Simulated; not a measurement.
Input and command of a calculation (plane waves; scalar-relativistic PAW potentials unless the input names others):

```yaml
crystal:
  lattice:
    - [0.0, 2.5186127722, 2.5186127722]
    - [2.5186127722, 0.0, 2.5186127722]
    - [2.5186127722, 2.5186127722, 0.0]
  atoms:
    - { symbol: Hg, position: [0.0, 0.0, 0.0] }
    - { symbol: O, position: [0.5, 0.5, 0.5] }
basis:
  ecutwfc: 420
kpoints:
  mp_grid: { grid: [14, 14, 14] }
hamiltonian:
  xc: scan0x
  dispersion: d3bj
scf:
  occupations: { method: gaussian, width: 0.1 }
  max_iter: 50
output:
  forces: true
  eigenvalues: true
  stress: true
```

```bash
dft run input.yaml --threads 1 --pin off --max-ram 2560MiB --backend cpu --events-out ev --progress --plain --runs-dir out
```

**Question.** Will this input run?

**Answer.** The program refuses it, because of an unknown functional (hamiltonian.xc: "pbe" → "scan0x"). With the sound run's settings it is accepted.

Abridged log:
```
Error: YAML parse error: error: line 14 column 7: hamiltonian.xc: unknown variant `scan0x`, expected one of `lda`, `lda-pw`, `pw92`, `pbe`, `pbesol`, `rpbe`, `revpbe`, `blyp`, `pbe0`, `revpbe0`, `b3lyp`, `b3lyp5`, `hse06`, `wpbeh`, `hiss`, `lc_wpbe`, `cam_b3lyp`, `hf`, `r2scan`, `r2scanh`, `r2scan0`, `r2scan50`
  --> <input>:14:7
   |
12 |   mp_grid: { grid: [14, 14, 14] }
13 | hamiltonian:
14 |   xc: scan0x
   |       ^ hamiltonian.xc: unknown variant `scan0x`, expected one of `lda`, `lda-pw`, `pw92`, `pbe`, `pbesol`, `rpbe`, `revpbe`, `blyp`, `pbe0`, `revpbe0`, `b3lyp`, `b3lyp5`, `hse06`, `wpbeh`, `hiss`, `lc_wpbe`, `cam_b3lyp`, `hf`, `r2scan`, `r2scanh`, `r2scan0`, `r2scan50`
15 |   dispersion: d3bj
16 | scf:
   |
```